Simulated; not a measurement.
# MgSe on a mismatched substrate

The calculation used an electronic-structure code, DFT PBE, scalar-relativistic, plane waves, PAW. Settings: 420 eV cutoff, 6×6×4 k-mesh, Gaussian smearing of 0.02 eV, no spin polarisation.

Starting point, cell and atoms relaxed:

```xyz
4
Lattice="4.2557 0.0000 0.0000 -2.1278 3.6855 0.0000 0.0000 0.0000 6.8649" Properties=species:S:1:pos:R:3 pbc="T T T"
Mg    2.1278    1.2285    3.4194
Mg    0.0000    2.4570    6.8518
Se    2.1278    1.2285    6.0198
Se    0.0000    2.4570    2.5874
```

The a-b plane is strained alike in both directions, as on a substrate, while c and the atoms relax within the symmetry that the strain leaves. Stress is positive in compression; energies are free energies at the smearing used, per atom.

| strain (%) | c (Å) | σ in plane (GPa) | ΔE (meV/atom) |
| --- | --- | --- | --- |
| -6.0 | 7.2143 | 5.43 | 51.88 |
| -4.0 | 7.1039 | 3.44 | 22.49 |
| -2.0 | 6.9897 | 1.63 | 5.57 |
| +0.0 | 6.8649 | 0.04 | 0.00 |
| +2.0 | 6.7366 | -1.41 | 4.68 |
| +4.0 | 6.5890 | -2.63 | 18.32 |
| +6.0 | 6.4004 | -3.55 | 39.18 |

Question: Get the biaxial modulus twice, from the stresses and from the energies of the innermost pair.

Answer: From stress: M = −Δσ/Δε = (1.63 − (-1.41)) / 0.040 = 76 GPa. Two in-plane directions each store σε/2, so the energy density is Mε²: M = (mean ΔE)/(V ε²) = 5.12 meV / (26.918 Å³ × 0.020²) × 0.16022 GPa Å³/meV = 76 GPa. The two agree.

Question: How well does Mε², with M from the stresses, predict the outermost points?

Answer: 46.0 meV predicted against 51.9 computed at -6.0 %; 46.0 meV predicted against 39.2 computed at +6.0 %. Compression costs more than stretching, the usual sign of bonds that stiffen as they shorten.

Question: How does c respond, and up to what thickness can a film with 1 % or 2 % misfit stay coherent on a thick substrate?

Answer: c answers with ε_c = −0.92 ε. In an isotropic solid that ratio is 2ν/(1 − ν), so ν = r/(2 + r) = 0.32. A film of thickness h stores Mε²h per area, 7.6 mJ/m² per nm at 1 %. The Matthews–Blakeslee balance for pure edge misfit dislocations, h = b/(8πf(1 + ν)) × (ln(h/b) + 1), with b taken as the in-plane vector a = 4.26 Å, solved by iteration, gives 4.2 nm at f = 1 % and 1.4 nm at 2 %. This is an isotropic estimate in which the moduli cancel; the real Burgers vector, glide system, anisotropy and slow kinetics can shift it by a factor of a few, mostly upward.

This wurtzite form isn't the usual stable structure of the compound.

Cost: 14 of the runs behind this (inputs of 4 atoms) took 4.7 to 40 s of wall time each (median 18 s), on one thread of Arm Neoverse V2 or Intel Xeon Platinum 8375C (Ice Lake). For example: PBE single point, 4.7 s; PBE cell relaxation (6 runs), 24 to 40 s each. Launch command: `dft run input.yaml --threads 1 --pin off --max-ram 2560MiB --backend cpu --events-out ev --progress --plain --runs-dir out`. This isn't a like-for-like benchmark. The hosts were shared with other jobs. The program was a development build.
